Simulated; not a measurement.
## P: the effect of functional

The system is P, a slab with vacuum.

```xyz
4
Lattice="3.2167 0.0000 0.0000 0.0000 34.1455 0.0000 0.0000 0.0000 4.5375" Properties=species:S:1:pos:R:3 pbc="T T T"
P     1.6083   33.1300    4.1194
P     1.6083    1.0154    0.4181
P     0.0000    1.0154    1.8506
P     0.0000   33.1300    2.6869
```

The slab is cut from a database's or a generator's crystal, which needn't be the stable form of the element.

The cell isn't the ideal one: volume scaled by 0.94.

Alike in all runs:

```yaml
Program: an electronic-structure code
Task: single point
Potentials_or_basis: all-electron LAPW, scalar-relativistic
Basis_error_allowed: 0.002 eV/atom
k_mesh: 8 × 1 × 6
Occupations: fermi-dirac, width 0.05 eV
Spin: no spin polarisation
```

```csv
functional,cutoff,gap on the mesh (eV),largest force (eV/Å)
LDA,239 eV (chosen from the basis error),0.79,0.67
PBEsol,238 eV (chosen from the basis error),?,?
r2SCAN,238 eV (chosen from the basis error),1.06,0.69
```

Task: What does the run with functional PBEsol give?

Result: gap on the mesh 0.83 eV; largest force 0.82 eV/Å.

A k mesh can miss the band edges.

Runs at the PBE level aren't shown here.

Wall times with 4 atoms in the input: LDA single point, 25 s on 2 threads of Arm Neoverse V2; r2SCAN single point, 29 s on 2 threads of Arm Neoverse V2; PBEsol single point, 31 s on 2 threads of Arm Neoverse V1. This isn't a like-for-like benchmark. The hosts were shared, so the times are rough. The program was a development build.
